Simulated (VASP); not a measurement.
# Ti8H4C5 (a cell with a defect) in VASP: a series of runs

Runs on Ti8H4C5 (a cell with a defect). Level: PBE. Tasks: single point, molecular dynamics.

All numbers are computed with VASP 6.6.1; they aren't measurements. Logs are shortened: lines on timing, memory, paths and dates and some standing lists are left out, and cuts for length are marked.

### Step 1. The structure

The cell holds a defect, 17 atoms: a = 5.981 Å, b = 5.981 Å, c = 5.981 Å, α = 62.36°, β = 62.36°, γ = 62.36°.

### Step 2. Single point, PBE

File INCAR:

```
PREC = Accurate
ENCUT = 520
EDIFF = 1E-6
ISMEAR = -1
SIGMA = 0.1
LREAL = Auto
LASPH = True
NELM = 100
ALGO = Normal
ISIF = 2
LWAVE = False
LCHARG = False
GGA = PE
NBANDS = 74
```

File KPOINTS:

```
Automatic mesh
0
Gamma
  2 2 2
```

File POSCAR:

```
Ti8H4C5
1.0
   -3.0965590000     -1.7877990000      4.7948800000
    3.0965590000     -1.7877990000      4.7948800000
    0.0000000000      3.5755990000      4.7948800000
Ti H C
8 4 5
Direct
    0.7542715800      0.7557248060      0.7582981282
    0.2192548060      0.2557146312      0.2582084526
    0.2582604155      0.2516078698      0.7582343575
    0.7582413875      0.7165499487      0.2582030245
    0.2583243671      0.7557151806      0.2542507953
    0.7582166514      0.2557234000      0.7192420095
    0.7477470344      0.2450923135      0.2477339303
    0.2462640471      0.7436871545      0.7462340627
    0.0819218130     -0.0267794906     -0.0247557434
    0.4752828537      0.5794630098     -0.0247305137
    0.4752593938     -0.0267817429      0.5819130993
    0.0014813101      0.4993888262      0.5014698597
    0.4953326639      0.4948159613      0.4975632675
   -0.0025022477     -0.0072171587      0.4974896947
   -0.0024067817      0.4948225623     -0.0046872034
    0.5077745080      0.0054427262      0.0077551364
    0.6091984450      0.1064468423      0.1091928734
```

Potentials or basis: VASP PAW PBE potentials, release 64 (Ti_sv, H, C).

Run with:

```sh
> cat potpaw_PBE.64/Ti_sv/POTCAR potpaw_PBE.64/H/POTCAR potpaw_PBE.64/C/POTCAR > POTCAR
> mpirun -np 1 vasp_std > vasp.out
```

OUTCAR:

```text
PREC = Accurate
   ENCUT = 520
   EDIFF = 1E-6
   ISMEAR = -1
   LREAL = Auto
   LASPH = True
   NELM = 100
   ISIF = 2
   GGA = PE

 ion  position               nearest neighbor table
   1  0.754  0.756  0.758-  14 2.08  15 2.08  16 2.15   8 2.88   4 2.90   6 2.90
   2  0.219  0.256  0.258-  17 1.98  15 2.09  14 2.09  16 2.18   4 2.85   6 2.86   7 2.88   5 2.90
                             3 2.90
   3  0.258  0.252  0.758-  13 2.08  15 2.08  16 2.15   8 2.88   6 2.90   2 2.90
   4  0.758  0.717  0.258-  17 1.98  15 2.09  13 2.09  16 2.18   2 2.85   6 2.85   7 2.88   1 2.90
                             5 2.90
   5  0.258  0.756  0.254-  14 2.08  13 2.08  16 2.15   8 2.88   4 2.90   2 2.90
   6  0.758  0.256  0.719-  17 1.98  13 2.09  14 2.09  16 2.18   4 2.85   2 2.86   7 2.88   1 2.90
                             3 2.90
   7  0.748  0.245  0.248-  17 1.99  14 2.15  13 2.15  15 2.15   4 2.88   2 2.88   6 2.88
   8  0.246  0.744  0.746-  14 2.14  15 2.14  13 2.14   5 2.88   1 2.88   3 2.88
   9  0.082  0.973  0.975-
  10  0.475  0.579  0.975-
  11  0.475  0.973  0.582-
  12  0.001  0.499  0.501-
  13  0.495  0.495  0.498-   3 2.08   5 2.08   6 2.09   4 2.09   8 2.14   7 2.15
  14  0.997  0.993  0.497-   1 2.08   5 2.08   2 2.09   6 2.09   8 2.14   7 2.15
  15  0.998  0.495  0.995-   3 2.08   1 2.08   2 2.09   4 2.09   8 2.14   7 2.15
  16  0.508  0.005  0.008-  17 1.46   3 2.15   1 2.15   5 2.15   6 2.18   2 2.18   4 2.18
  17  0.609  0.106  0.109-  16 1.46   4 1.98   2 1.98   6 1.98   7 1.99

  LATTYP: Found a trigonal (rhomboedric) cell.
 ALAT       =     5.9812860175
 COS(alpha) =     0.4639569565

  Lattice vectors:

 A1 = (  -3.0965590000,  -1.7877990000,   4.7948800000)
 A2 = (   3.0965590000,  -1.7877990000,   4.7948800000)
 A3 = (   0.0000000000,   3.5755990000,   4.7948800000)

Analysis of symmetry for initial positions (statically):
=====================================================================
 Subroutine PRICEL returns:
 Original cell was already a primitive cell.

 Routine SETGRP: Setting up the symmetry group for a
 trigonal (rhombohedral) supercell.

 Subroutine GETGRP returns: Found  1 space group operations
 (whereof  1 operations were pure point group operations)
 out of a pool of 12 trial point group operations.

The static configuration has the point symmetry C_1 .

Analysis of symmetry for dynamics (positions and initial velocities):
=====================================================================
 Subroutine PRICEL returns:
 Original cell was already a primitive cell.

 Routine SETGRP: Setting up the symmetry group for a
 trigonal (rhombohedral) supercell.

 Subroutine GETGRP returns: Found  1 space group operations
 (whereof  1 operations were pure point group operations)
 out of a pool of 12 trial point group operations.

The dynamic configuration has the point symmetry C_1 .

 Subroutine INISYM returns: Found  1 space group operations
 (whereof  1 operations are pure point group operations),
 and found     1 'primitive' translations

----------------------------------------------------------------------------------------

                                     Primitive cell

  volume of cell :     159.2675

  direct lattice vectors                    reciprocal lattice vectors
    -3.096559000 -1.787799000  4.794880000    -0.161469554 -0.093224482  0.069518604
     3.096559000 -1.787799000  4.794880000     0.161469554 -0.093224482  0.069518604
     0.000000000  3.575599000  4.794880000     0.000000000  0.186448964  0.069518585

  length of vectors
     5.981285574  5.981285574  5.981286018     0.198987580  0.198987580  0.198987562

  position of ions in fractional coordinates (direct lattice)
     0.754271580  0.755724806  0.758298128
     0.219254806  0.255714631  0.258208453
     0.258260415  0.251607870  0.758234358
     0.758241388  0.716549949  0.258203024
     0.258324367  0.755715181  0.254250795
     0.758216651  0.255723400  0.719242010
[... 9 lines left out ...]
     0.507774508  0.005442726  0.007755136
     0.609198445  0.106446842  0.109192873

  ion indices of the primitive-cell ions
   primitive index   ion index
                 1           1
                 2           2
                 3           3
                 4           4
                 5           5
                 6           6
[... 9 lines left out ...]
                16          16
                17          17

----------------------------------------------------------------------------------------

 KPOINTS: Automatic mesh

Automatic generation of k-mesh.
 Grid dimensions read from file:
 generate k-points for:    2    2    2

 Generating k-lattice:

  Cartesian coordinates                     Fractional coordinates (reciprocal lattice)
    -0.080734777 -0.046612241  0.034759302     0.500000000  0.000000000  0.000000000
     0.080734777 -0.046612241  0.034759302     0.000000000  0.500000000  0.000000000
     0.000000000  0.093224482  0.034759292    -0.000000000 -0.000000000  0.500000000

  Length of vectors
     0.099493790  0.099493790  0.099493781

  Shift w.r.t. Gamma in fractional coordinates (k-lattice)
     0.000000000  0.000000000  0.000000000

 Subroutine IBZKPT returns following result:
 ===========================================

 Found      8 irreducible k-points:

 Following reciprocal coordinates:
            Coordinates               Weight
  0.000000  0.000000  0.000000      1.000000
  0.500000  0.000000  0.000000      1.000000
  0.000000  0.500000  0.000000      1.000000
 -0.000000 -0.000000  0.500000      1.000000
  0.500000  0.500000  0.000000      1.000000
  0.500000 -0.000000  0.500000      1.000000
 -0.000000  0.500000  0.500000      1.000000
  0.500000  0.500000  0.500000      1.000000
   k-points           NKPTS =      8   k-points in BZ     NKDIM =      8   number of bands    NBANDS=     74
   number of dos      NEDOS =    301   number of ions     NIONS =     17
   total plane-waves  NPLWV = 110592
   dimension x,y,z NGX =    48 NGY =   48 NGZ =   48
   dimension x,y,z NGXF=    96 NGYF=   96 NGZF=   96
   ions per type =               8   4   5
   NGX,Y,Z   is equivalent  to a cutoff of  13.34, 13.34, 13.34 a.u.
   NGXF,Y,Z  is equivalent  to a cutoff of  26.68, 26.68, 26.68 a.u.
 SYSTEM =  unknown system
   PREC   = accura    normal or accurate (medium, high low for compatibility)
   ISTART =      0    job   : 0-new  1-cont  2-samecut
   ICHARG =      2    charge: 1-file 2-atom 10-const
   ISPIN  =      1    spin polarized calculation?
   LNONCOLLINEAR =      F non collinear calculations
   LSORBIT =      F    spin-orbit coupling
   LASPH  =      T    aspherical Exc in radial PAW
   ENCUT  =  520.0 eV  38.22 Ry    6.18 a.u.  11.12 11.12 11.12*2*pi/ulx,y,z
   NELM   =    100;   NELMIN=  2; NELMDL= -5     # of ELM steps
   EDIFF  = 0.1E-05   stopping-criterion for ELM
   LREAL  =      T    real-space projection
   EDIFFG = 0.1E-04   stopping-criterion for IOM
   NSW    =      0    number of steps for IOM
   IBRION =     -1    ionic relax: 0-MD 1-quasi-New 2-CG
   NFREE  =      0    steps in history (QN), initial steepest desc. (CG)
   ISIF   =      2    stress and relaxation
   ISYM   =      2    0-nonsym 1-usesym 2-fastsym
   POTIM  = 0.5000    time-step for ionic-motion
   TEBEG  =    0.0;   TEEND  =   0.0 temperature during run
   PSTRESS=    0.0 pullay stress
   NELECT =     120.0000    total number of electrons
   NUPDOWN=      -1.0000    fix difference up-down
   EMIN   =  10.00;   EMAX   =-10.00  energy-range for DOS
   EFERMI =   0.00;   METHOD = LEGACY
   ISMEAR =    -1;   SIGMA  =   0.10  broadening in eV -4-tet -1-fermi 0-gaus
   EFERMI_NEDOS =   21; number of points for ismear=-14 and -15
   IALGO  =     38    algorithm
   IMIX   =      4    mixing-type and parameters
     AMIX     =   0.40;   BMIX     =  1.00
     AMIX_MAG =   1.60;   BMIX_MAG =  1.00
  volume/ion in A,a.u.               =       9.37        63.22
  Fermi-wavevector in a.u.,A,eV,Ry     =   1.489680  2.815086 30.193305  2.219145
  Thomas-Fermi vector in A             =   2.602557
   LORBIT       =      0    0 simple, 1 ext, 2 COOP (PROOUT), +10 PAW based schemes
   GGA     = PE    functional components
   LHFCALC =     F    Hartree Fock is set to
   AEXX    =    0.0000 exact exchange contribution
   IVDW    =     0    specifies the selected vdW correction
   LEPSILON=     F    determine dielectric tensor
   LRPA    =     F    only Hartree local field effects (RPA)
 non-spin polarized calculation
  energy-cutoff  :      520.00
  volume of cell :      159.27
 maximum number of plane-waves:      4296
 NGX is ok and might be reduce to    48
   NGX = 23   NGY = 23   NGZ = 23

 number of electron     120.0000004 magnetization

 Free energy of the ion-electron system (eV)
  ---------------------------------------------------
  ext. energy  EPLUGINS =         0.00000000
  ---------------------------------------------------
  free energy    TOTEN  =      -132.18424127 eV

  energy without entropy =     -131.98310102  energy(sigma->0) =     -132.08367114

 E-fermi :   9.1861     XC(G=0): -12.3037

 val. band max:        9.0504255411   @ k =   0.5000   0.0000   0.0000
 cond. band min:       9.2360200371   @ k =   0.5000   0.5000   0.5000
 fundamental gap:      0.1855944960
 Fermi energy:         9.1860593040

 k-point     1 :       0.0000    0.0000    0.0000
  band No.  band energies     occupation
      1     -47.4665      2.00000
      2     -47.4338      2.00000
      3     -47.3669      2.00000
      4     -47.3518      2.00000
      5     -47.3509      2.00000
      6     -47.2690      2.00000
[... 64 lines left out ...]
     71      12.0293      0.00000
     72      12.1031      0.00000

 k-point     2 :       0.5000    0.0000    0.0000
  band No.  band energies     occupation
      1     -47.4534      2.00000
      2     -47.4344      2.00000
      3     -47.3690      2.00000
      4     -47.3590      2.00000
      5     -47.3492      2.00000
      6     -47.2686      2.00000
[... 64 lines left out ...]
     71      11.3720      0.00000
     72      11.5270      0.00000

 k-point     3 :       0.0000    0.5000    0.0000
  band No.  band energies     occupation
      1     -47.4535      2.00000
      2     -47.4344      2.00000
      3     -47.3691      2.00000
      4     -47.3582      2.00000
      5     -47.3499      2.00000
      6     -47.2686      2.00000
[... 64 lines left out ...]
     71      11.3706      0.00000
     72      11.5273      0.00000

 k-point     4 :      -0.0000   -0.0000    0.5000
  band No.  band energies     occupation
      1     -47.4535      2.00000
      2     -47.4344      2.00000
      3     -47.3691      2.00000
      4     -47.3589      2.00000
      5     -47.3493      2.00000
      6     -47.2686      2.00000
[... 64 lines left out ...]
     71      11.3721      0.00000
     72      11.5270      0.00000

 k-point     5 :       0.5000    0.5000    0.0000
  band No.  band energies     occupation
      1     -47.4499      2.00000
      2     -47.4311      2.00000
      3     -47.3735      2.00000
      4     -47.3546      2.00000
      5     -47.3512      2.00000
      6     -47.2732      2.00000
[... 64 lines left out ...]
     71      11.2821      0.00000
     72      11.5569      0.00000

 k-point     6 :       0.5000   -0.0000    0.5000
  band No.  band energies     occupation
      1     -47.4498      2.00000
      2     -47.4311      2.00000
      3     -47.3739      2.00000
      4     -47.3536      2.00000
      5     -47.3519      2.00000
      6     -47.2733      2.00000
[... 64 lines left out ...]
     71      11.2825      0.00000
     72      11.5577      0.00000

 k-point     7 :      -0.0000    0.5000    0.5000
  band No.  band energies     occupation
      1     -47.4499      2.00000
      2     -47.4311      2.00000
      3     -47.3734      2.00000
      4     -47.3547      2.00000
      5     -47.3512      2.00000
      6     -47.2732      2.00000
[... 64 lines left out ...]
     71      11.2820      0.00000
     72      11.5570      0.00000

 k-point     8 :       0.5000    0.5000    0.5000
  band No.  band energies     occupation
      1     -47.4505      2.00000
      2     -47.4330      2.00000
      3     -47.3734      2.00000
      4     -47.3499      2.00000
      5     -47.3490      2.00000
      6     -47.2799      2.00000
[... 64 lines left out ...]
     71      11.4823      0.00000
     72      11.7683      0.00000
 [bands above 72 left out]

------------------------ aborting loop because EDIFF is reached ----------------------------------------

  FORCE on cell =-STRESS in cart. coord.  units (eV):
  Direction    XX          YY          ZZ          XY          YZ          ZX
  --------------------------------------------------------------------------------------
  -------------------------------------------------------------------------------------
  Total       12.7161765     12.7074694      5.2312639     -0.0038438      0.0054313     -0.0114084
  in kB      127.9204581    127.8328682     52.6247553     -0.0386674      0.0546368     -0.1147651
  external PRESSURE =     102.7926938 kB  Pullay stress =       0.0000000 kB

 VOLUME and BASIS-vectors are now :
 -----------------------------------------------------------------------------
  energy-cutoff  :      520.00
  volume of cell :      159.27
      direct lattice vectors                 reciprocal lattice vectors
    -3.096559000 -1.787799000  4.794880000    -0.161469554 -0.093224482  0.069518604
     3.096559000 -1.787799000  4.794880000     0.161469554 -0.093224482  0.069518604
     0.000000000  3.575599000  4.794880000     0.000000000  0.186448964  0.069518585

 POSITION                                       TOTAL-FORCE (eV/Angst)
 -----------------------------------------------------------------------------------
      0.00450      0.01180     10.87620        -0.002562     -0.003408     -0.024120
      0.11290      0.07410      3.51550         0.032494      0.020736      0.011546
     -0.02060      1.79960      6.08040         0.007062     -0.003043     -0.003517
     -0.12910     -1.71340      8.30950        -0.023949      0.015429      0.018094
      1.54020     -0.90380      6.08130         0.002983      0.003587     -0.023103
     -1.55600      0.75900      8.31040        -0.002131     -0.037909      0.011352
[... 9 lines left out ...]
     -1.55550     -0.88980      2.49800        -0.011701      0.006356     -0.045982
     -1.55680     -0.88900      3.95500         0.001866     -0.002039      0.058161
 -----------------------------------------------------------------------------------
    total drift:                                0.004645     -0.000717     -0.025124

  FREE ENERGIE OF THE ION-ELECTRON SYSTEM (eV)
  ---------------------------------------------------
  free  energy   TOTEN  =      -132.1842412721 eV

  energy  without entropy=     -131.9831010173  energy(sigma->0) =     -132.08367114
```

Wall time 2 min (1 thread of Intel Xeon 6975P-C (Granite Rapids), shared host); peak memory 0.34 GiB.

Results:

* Free energy: -132.1842 eV
* Pressure: 10.3 GPa
* Largest force: 0.058 eV/Å
* Band gap on the k mesh: none (metal or under the smearing width)

Forces on the atoms (eV/Å):
```
Ti  -0.003 -0.003 -0.024
Ti   0.032  0.021  0.012
Ti   0.007 -0.003 -0.004
Ti  -0.024  0.015  0.018
Ti   0.003  0.004 -0.023
Ti  -0.002 -0.038  0.011
Ti  -0.004  0.002 -0.002
Ti   0.005 -0.003  0.016
H   -0.001  0.007 -0.003
H   -0.007  0.003  0.004
H   -0.006 -0.003 -0.002
H   -0.004  0.002  0.005
C    0.002 -0.007 -0.006
C    0.003 -0.002 -0.007
C    0.007  0.001 -0.008
C   -0.012  0.006 -0.046
C    0.002 -0.002  0.058
```

Levels at points of the mesh, in eV from the Fermi level:
```
           k point  band 56  band 57  band 58  band 59  band 60  band 61  band 62  band 63  band 64  band 65
(0.00, 0.00, 0.00)    -1.48    -0.93    -0.93     0.35     0.35     0.86     0.90     0.90     1.76     1.87
(0.50, 0.00, 0.00)    -0.94    -0.71    -0.62    -0.17    -0.14     0.47     0.62     0.73     1.18     1.32
(0.00, 0.50, 0.00)    -0.94    -0.71    -0.62    -0.18    -0.14     0.47     0.62     0.73     1.18     1.32
(0.00, 0.00, 0.50)    -0.94    -0.71    -0.62    -0.17    -0.14     0.47     0.62     0.73     1.18     1.32
(0.50, 0.50, 0.00)    -0.82    -0.80    -0.66    -0.41    -0.29    -0.18     0.18     0.74     1.06     1.33
(0.50, 0.00, 0.50)    -0.82    -0.80    -0.66    -0.41    -0.29    -0.18     0.18     0.74     1.06     1.33
(0.00, 0.50, 0.50)    -0.82    -0.80    -0.66    -0.41    -0.29    -0.18     0.18     0.74     1.06     1.33
(0.50, 0.50, 0.50)    -1.21    -0.52    -0.52    -0.23    -0.23     0.05     0.87     0.99     0.99     1.61
```

Caveat: the k mesh is coarse (spacing up to 0.63 Å⁻¹), so the values aren't converged.

### Step 3. Single point, PBE

File INCAR:

```
SYSTEM = Ti8H4C5
ALGO = Normal ; EDIFF = 1E-6
ENCUT = 520 ; GGA = PE
ISIF = 2 ; ISMEAR = -1
LASPH = .TRUE. ; LCHARG = .FALSE.
LREAL = Auto ; LWAVE = .FALSE.
NBANDS = 74 ; NELM = 100
PREC = Accurate ; SIGMA = 0.1
```

File KPOINTS:

```
k-points
0
G
  2 2 2
  0 0 0
```

File POSCAR:

```
Ti8H4C5
1.0
   -3.0965590000     -1.7877990000      4.7948800000
    3.0965590000     -1.7877990000      4.7948800000
    0.0000000000      3.5755990000      4.7948800000
Ti H C
8 4 5
Direct
    0.7541187013      0.7556688090      0.7582775924
    0.2191102309      0.2554085866      0.2582628162
    0.2584709598      0.2517215324      0.7584523956
    0.7582862956      0.7168855020      0.2582813858
    0.2582921383      0.7556829518      0.2541066971
    0.7582876519      0.2554068736      0.7190912793
    0.7477130067      0.2452843431      0.2477010618
    0.2463286024      0.7436548280      0.7463061118
    0.0822220679     -0.0270282322     -0.0248698234
    0.4755746256      0.5789797279     -0.0244347259
    0.4751539668     -0.0270163454      0.5821905620
    0.0020637730      0.4980659483      0.5020225745
    0.4953043339      0.4951751582      0.4972532562
   -0.0025050952     -0.0073814757      0.4974900145
   -0.0027272228      0.4951802932     -0.0047244932
    0.5079676969      0.0051838004      0.0079460067
    0.6090312023      0.1068608900      0.1090086351
```

Potentials or basis: VASP PAW PBE potentials, release 64 (Ti_sv, H, C).

Run with:

```sh
> cat potpaw_PBE.64/Ti_sv/POTCAR potpaw_PBE.64/H/POTCAR potpaw_PBE.64/C/POTCAR > POTCAR
> mpirun -np 1 vasp_std > vasp.out
```

It took 2.2 min on 1 thread of Intel Xeon 6975P-C (Granite Rapids), shared host; peak memory 0.35 GiB.

It converged, with:

```yaml
Free_energy: -132.1840 eV
Pressure: 10.3 GPa
Largest_force: 0.072 eV/Å
Band_gap_on_the_k_mesh: none (metal or under the smearing width)
```

Forces in eV/Å, atoms in the order of the input:
```
Ti  -0.007 -0.010 -0.009
Ti   0.046  0.011  0.033
Ti   0.014 -0.008 -0.049
Ti  -0.034  0.019  0.000
Ti   0.004  0.012 -0.010
Ti   0.014 -0.044  0.033
Ti   0.000 -0.001 -0.012
Ti   0.011 -0.006  0.007
H    0.006  0.007 -0.001
H    0.002 -0.001  0.004
H   -0.003 -0.008 -0.001
H    0.010 -0.006  0.008
C   -0.019  0.018  0.002
C   -0.003  0.001 -0.018
C   -0.025  0.009  0.003
C    0.005 -0.003 -0.059
C   -0.019  0.011  0.069
```

Stress tensor (GPa, compression positive):
```
12.80  0.02  0.01
 0.02 12.82  0.00
 0.01  0.00  5.29
```

Levels at points of the mesh, in eV from the Fermi level:
```tsv
k point	band 57	band 58	band 59	band 60	band 61	band 62	band 63	band 64
(0.00, 0.00, 0.00)	-0.93	-0.92	0.35	0.35	0.86	0.90	0.90	1.77
(0.50, 0.00, 0.00)	-0.71	-0.62	-0.18	-0.14	0.47	0.62	0.73	1.18
(0.00, 0.50, 0.00)	-0.71	-0.62	-0.18	-0.13	0.47	0.62	0.73	1.18
(0.00, 0.00, 0.50)	-0.71	-0.62	-0.18	-0.14	0.47	0.62	0.73	1.18
(0.50, 0.50, 0.00)	-0.80	-0.66	-0.41	-0.29	-0.18	0.18	0.74	1.06
(0.50, 0.00, 0.50)	-0.80	-0.66	-0.41	-0.29	-0.18	0.18	0.74	1.06
(0.00, 0.50, 0.50)	-0.80	-0.66	-0.41	-0.29	-0.18	0.18	0.74	1.06
(0.50, 0.50, 0.50)	-0.52	-0.52	-0.23	-0.23	0.05	0.87	0.99	0.99
```

Caveat: the k mesh is coarse (spacing up to 0.63 Å⁻¹), so the values aren't converged.

(Continued in part 2 of 2.)
